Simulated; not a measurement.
Space group Pmma (No. 51). a = 4.502 Å, b = 2.749 Å, c = 4.970 Å, α = 90.00°, β = 90.00°, γ = 90.00°
| atom | site | symmetry | x | y | z |
| --- | --- | --- | --- | --- | --- |
| Mo | 2e | mm2 | 0.2500 | 0.0000 | 0.1631 |
| Pt | 2f | mm2 | 0.2500 | 0.5000 | 0.6645 |

Equation of state of this MoPt structure (not necessarily the ground state), with shape and atoms relaxed at each volume where symmetry leaves them free. It has no gap at any of these volumes. All numbers below come from DFT PBE, scalar-relativistic, plane waves, PAW.

Settings: cutoff 420 eV, Γ-centred mesh 10×16×8 on the computed 4-atom cell, Gaussian smearing of 0.10 eV; no spin polarisation.

```csv
V (Å³/atom),E − E(largest V) (meV/atom),P (GPa)
13.530,132.87,47.60
13.992,18.42,32.42
14.453,-55.93,19.67
14.914,-96.60,8.97
15.375,-109.02,-0.01
15.837,-97.75,-7.53
16.298,-66.66,-13.81
16.913,0.00,-20.57
```

Q: Fit a third-order Birch–Murnaghan equation to E(V).

A: V0 = 15.37 Å³/atom, B0 = 273 GPa, B0' = 4.9.

Spin-orbit coupling is left out, which matters for the bands of heavy elements.

Time and hardware: 8 of the runs behind this (inputs of 4 atoms) took 58 to 84 s of wall time each (median 65 s), on one thread of Intel Xeon 6975P-C (Granite Rapids) or Intel Xeon Platinum 8559C (Emerald Rapids). The hosts were shared with other jobs. The program was a development build.
